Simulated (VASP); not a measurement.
InGaP2, 4 atoms in the cell. Symmetry: R3m, No. 160, trigonal system. The conventional cell has a = 4.055 Å, b = 4.055 Å, c = 19.903 Å, α = 90.00°, β = 90.00°, γ = 120.00°. Around In (site symmetry 3m) lie 4 P at 2.52 to 2.58 Å. Around Ga (site symmetry 3m) lie 4 P at 2.38 to 2.45 Å. P (site symmetry 3m) has 3 Ga at 2.45 Å and 1 In at 2.58 Å as nearest neighbours. P (site symmetry 3m) has 1 Ga at 2.38 Å and 3 In at 2.52 Å as nearest neighbours. The cell comes from a database or a generator and needn't be the stable form of this composition.

| Quantity | Value |
| --- | --- |
| Program | VASP 6.6.1 |
| Task | single point |
| Functional | RPBE |
| Potentials or basis | VASP PAW PBE potentials, release 64 (In_d_GW, Ga_d_GW, P_GW) |
| Cutoff | 550 eV |
| k mesh | 8 × 8 × 8 |
| Occupations | gaussian, width 0.1 eV |
| Spin | no spin polarisation |
| Further INCAR settings | ALGO = Fast; EDIFF = 1e-06; NBANDS = 26 |

Potentials or basis: VASP PAW PBE potentials, release 64 (In_d_GW, Ga_d_GW, P_GW).

The run is started by

```bash
$ cat potpaw_PBE.64/In_d_GW/POTCAR potpaw_PBE.64/Ga_d_GW/POTCAR potpaw_PBE.64/P_GW/POTCAR > POTCAR
$ mpirun -np 1 vasp_std > vasp.out
```

Hardware: 1 thread of AMD EPYC 7R43 64-Core Processor (Zen 3) (shared host).

**Question.** How long does it take, and how much memory?

**Answer.** Run time: 29 min on 1 thread of AMD EPYC 7R43 64-Core Processor (Zen 3), on a shared host, peak memory 0.52 GiB. Counts: scf iterations 36, k points 65.
